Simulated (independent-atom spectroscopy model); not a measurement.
## SrZrS₃: calculated X-ray and electron spectroscopy data

Density 3.958 g/cm³ (from a DFT-relaxed cell); formula mass 275 g/mol; mass fractions Sr 31.9 %, Zr 33.2 %, S 35.0 %.

**Electron mean free paths.** Calculated: TPP-2M for λ, Dirac partial waves of free atoms for elastic scattering, and the effective attenuation length L = λ(1 − 0.738 ω), ω being the single-scattering albedo. The TPP-2M gap parameter is set to 0, which shortens the paths if the solid is an insulator. Both formulas are extrapolated above 2 keV.

TPP-2M valence count per formula unit: 24; free-electron plasmon energy 16.9 eV.

```csv
energy (eV),inelastic λ (nm),elastic (nm),transport (nm),albedo,attenuation length (nm)
200,0.726,0.450,1.52,0.324,0.553
500,1.32,0.757,3.66,0.265,1.06
1000,2.21,1.14,8.46,0.207,1.87
1400,2.87,1.40,13.2,0.178,2.49
3000,5.31,2.31,39.0,0.120,4.84
5360,8.59,3.48,94.5,0.083,8.06
7080,10.9,4.28,147,0.069,10.3
8000,12.0,4.69,178,0.063,11.5
```

**Core-loss edges.** Simulated for a thin specimen: atoms × partial cross section (first Born approximation, Dirac-Hartree-Slater continuum), single scattering, no white lines or giant resonances. Listed are K, p, d and f edges from 35 to 3200 eV; where a pair is split by more than 0.35 of the window only the lower edge is given, and overlap of windows is ignored.

Conditions: 80 keV beam, collection semi-angle 10 mrad, window 200 eV.

```
edge (eV)  assignment  relative intensity  cross section (b)
      134     Sr M4,5                52.7             118000
      162      S L2,3               100.0              74900
      179     Zr M4,5                36.4              81800
      270     Sr M2,3                 4.3               9560
      330     Zr M2,3                 3.1               6940
     1940     Sr L2,3               0.066                149
     2223       Zr L3               0.028               62.5
     2472         S K               0.026               19.5
```

**Electron-excited X-ray lines.** Simulated for a thin foil from relativistic binary-encounter-Bethe cross sections with tabulated yields, Coster-Kronig feeding and branching; no absorption or detector response. Only a fixed set of main lines is modelled (Kα, Kβ; from Sc Lℓ, Lη, Lα, Lβ1-4,6,15, Lγ1-3; from Gd Mα and Mβ, which are rough), and Siegbahn partners within 80 eV are merged at their weighted mean. Lines under 0.5 % are left out.

Conditions: 200 keV beam, spectrum up to 20 keV.

```
energy (keV)  assignment  relative intensity
       1.582       Sr Lℓ                 1.5
       1.649       Sr Lη                0.56
       1.792       Zr Lℓ                 1.5
       1.806    Sr Lα1,2                37.5
       1.872      Sr Lβ1                16.1
       1.876       Zr Lη                0.51
       1.943    Sr Lβ3,4                 2.2
       2.042    Zr Lα1,2                37.8
       2.124      Zr Lβ1                15.6
       2.196    Zr Lβ3,4                 2.5
       2.307     S Kα1,2               100.0
       2.464     S Kβ1,3                 6.2
      14.142    Sr Kα1,2                21.9
      15.691      Zr Kα2                 6.7
      15.775      Zr Kα1                12.8
      15.832    Sr Kβ1,3                 3.5
      17.662    Zr Kβ1,3                 3.2
```

**Photoelectron survey.** Simulated survey. Each area is atoms × Dirac-Hartree-Slater cross section × dipole angular factor (unpolarised light) × TPP-2M mean free path, with flat transmission and tabulated elemental binding energies, so there are no chemical shifts. The TPP-2M gap parameter is set to 0, which shortens the paths if the solid is an insulator. Listed are full shells bound by more than 14 eV, with kinetic energy above 150 eV and area above 1 % of the strongest (a doublet is listed only if both partners pass the cuts on binding and kinetic energy, and then whole if its stronger partner passes 1 %); Auger lines and the 2s levels of N, O and F are left out, and shallow levels are bands in real solids.

Conditions: photon energy 1486.7 eV, 90° between source and analyser.

```
binding energy (eV)  assignment  relative intensity
               20.1    Sr 4p3/2                11.9
               21.6    Sr 4p1/2                 6.2
               27.1    Zr 4p3/2                16.1
               28.5    Zr 4p1/2                 8.3
               38.9       Sr 4s                 7.2
               50.6       Zr 4s                 9.0
              134.2    Sr 3d5/2                59.5
              136.0    Sr 3d3/2                41.1
              162.5     S 2p3/2                65.2
              163.6     S 2p1/2                33.3
              178.8    Zr 3d5/2                80.6
              181.1    Zr 3d3/2                55.7
              230.9        S 2s                95.6
              270.0    Sr 3p3/2                88.6
              280.3    Sr 3p1/2                45.2
              329.8    Zr 3p3/2               100.0
              343.5    Zr 3p1/2                50.7
              358.7       Sr 3s                38.5
              430.3       Zr 3s                41.1
```
